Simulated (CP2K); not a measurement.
Wanted: the native input for a CP2K 2026.2 run.

* Task: single point
* Functional: PBE
* Potentials or basis: POTENTIAL_UZH Ta GTH-PBE-q13, Se GTH-PBE-q6; TZVP-MOLOPT-PBE-GTH basis
* Density cutoff: 6123 eV
* k mesh: 9 × 9 × 2
* Occupations: gaussian, width 0.05 eV
* Spin: no spin polarisation
* SCF solver: diagonalisation with k points
* Quickstep method: GPW
* EPS_DEFAULT: 1.0E-10
* EPS_SCF: 1.0E-6
* MAX_SCF: 100
* SCF_GUESS: ATOMIC
* k points reduced by the point group: yes
* Mesh centred on Gamma: yes
* CHOLESKY: OFF
* EPS_EIGVAL: 1.0E-7
* MIXING METHOD: BROYDEN_MIXING
* MIXING ALPHA: 0.4
* NBUFFER: 8
* NGRIDS: 5
* Basis sets: Ta TZVP-MOLOPT-PBE-GTH-q13, Se TZVP-MOLOPT-PBE-GTH-q6
* Potentials: Ta GTH-PBE-q13 of POTENTIAL_UZH, Se GTH-PBE-q6 of POTENTIAL_UZH
* ADDED_MOS: [24]
* REL_CUTOFF (Ry): 60 Ry
* MIXING BETA (1/bohr): 1.5 1/bohr
* CUTOFF of the grids: 450 Ry

The system is TaSe2.

```
Ta Se
1.0
     3.43000    0.00000    0.00000
    -1.71500    2.97047    0.00000
     0.00000    0.00000   12.71000
Ta Se
2 4
Cartesian
  0.0000 0.0000 9.5325
  0.0000 0.0000 3.1775
  1.7150 0.9902 11.2102
  0.0000 1.9803 4.8552
  1.7150 0.9902 7.8548
  0.0000 1.9803 1.4998
```

One way to write it, as run:

tase2_scf.inp

```
&GLOBAL
  PROJECT tase2_scf
  RUN_TYPE ENERGY_FORCE
  PRINT_LEVEL LOW
&END GLOBAL
&FORCE_EVAL
  METHOD QS
  STRESS_TENSOR ANALYTICAL
  &DFT
    BASIS_SET_FILE_NAME BASIS_MOLOPT_UZH
    POTENTIAL_FILE_NAME POTENTIAL_UZH
    &MGRID
      CUTOFF 450
      REL_CUTOFF 60
      NGRIDS 5
    &END MGRID
    &QS
      METHOD GPW
      EPS_DEFAULT 1.0E-10
    &END QS
    &KPOINTS
      SCHEME MONKHORST-PACK 9 9 2
      GAMMA_CENTERED T
      SYMMETRY T
      SYMMETRY_BACKEND SPGLIB
    &END KPOINTS
    &SCF
      SCF_GUESS ATOMIC
      EPS_SCF 1.0E-6
      MAX_SCF 100
      ADDED_MOS 24
      CHOLESKY OFF
      EPS_EIGVAL 1.0E-7
      &DIAGONALIZATION ON
        ALGORITHM STANDARD
      &END DIAGONALIZATION
      &MIXING ON
        METHOD BROYDEN_MIXING
        ALPHA 0.4
        BETA 1.5
        NBUFFER 8
      &END MIXING
      &SMEAR ON
        METHOD GAUSSIAN
        SIGMA [eV] 0.05
      &END SMEAR
    &END SCF
    &XC
      &XC_FUNCTIONAL
        &GGA_X_PBE
        &END GGA_X_PBE
        &GGA_C_PBE
        &END GGA_C_PBE
      &END XC_FUNCTIONAL
    &END XC
    &PRINT
      &KPOINTS ON
      &END KPOINTS
      &MULLIKEN ON
      &END MULLIKEN
      &MO ON
        ENERGIES T
        OCCUPATION_NUMBERS T
        &EACH
          QS_SCF 0
        &END EACH
        ADD_LAST NUMERIC
      &END MO
    &END PRINT
  &END DFT
  &SUBSYS
    &CELL
      A 3.4300000000 0.0000000000 0.0000000000
      B -1.7150000000 2.9704671350 0.0000000000
      C 0.0000000000 0.0000000000 12.7100000000
      PERIODIC XYZ
    &END CELL
    &COORD
      SCALED
      Ta  0.0000000000 0.0000000000 0.7500000000
      Ta  0.0000000000 0.0000000000 0.2500000000
      Se  0.6666666667 0.3333333333 0.8820000000
      Se  0.3333333333 0.6666666667 0.3820000000
      Se  0.6666666667 0.3333333333 0.6180000000
      Se  0.3333333333 0.6666666667 0.1180000000
    &END COORD
    &KIND Ta
      BASIS_SET TZVP-MOLOPT-PBE-GTH-q13
      POTENTIAL GTH-PBE-q13
    &END KIND
    &KIND Se
      BASIS_SET TZVP-MOLOPT-PBE-GTH-q6
      POTENTIAL GTH-PBE-q6
    &END KIND
    &PRINT
      &ATOMIC_COORDINATES ON
      &END ATOMIC_COORDINATES
      &CELL ON
      &END CELL
    &END PRINT
  &END SUBSYS
  &PRINT
    &FORCES ON
    &END FORCES
    &STRESS_TENSOR ON
    &END STRESS_TENSOR
  &END PRINT
&END FORCE_EVAL
```

Potentials or basis: POTENTIAL_UZH Ta GTH-PBE-q13, Se GTH-PBE-q6; TZVP-MOLOPT-PBE-GTH basis.

Command:

```sh
$ OMP_NUM_THREADS=1 cp2k.psmp -i tase2_scf.inp -o tase2_scf.out
```

It gave:

```
Pressure               : 3.3 GPa
Largest force          : 0.047 eV/Å
Band gap on the k mesh : none (metal or under the smearing width)
Mulliken charges       : Ta -0.24; Se +0.12 e
```

Caveat: Mulliken charges move with the basis; this functional lacks dispersion, which binds the layers, so the pressure and a relaxed spacing across them are unreliable; the basis of atomic orbitals isn't converged, which shifts pressures, moduli and gaps.

Wall time 71 s on 1 thread of Arm Neoverse V1, on a shared host, peak memory 0.55 GiB.
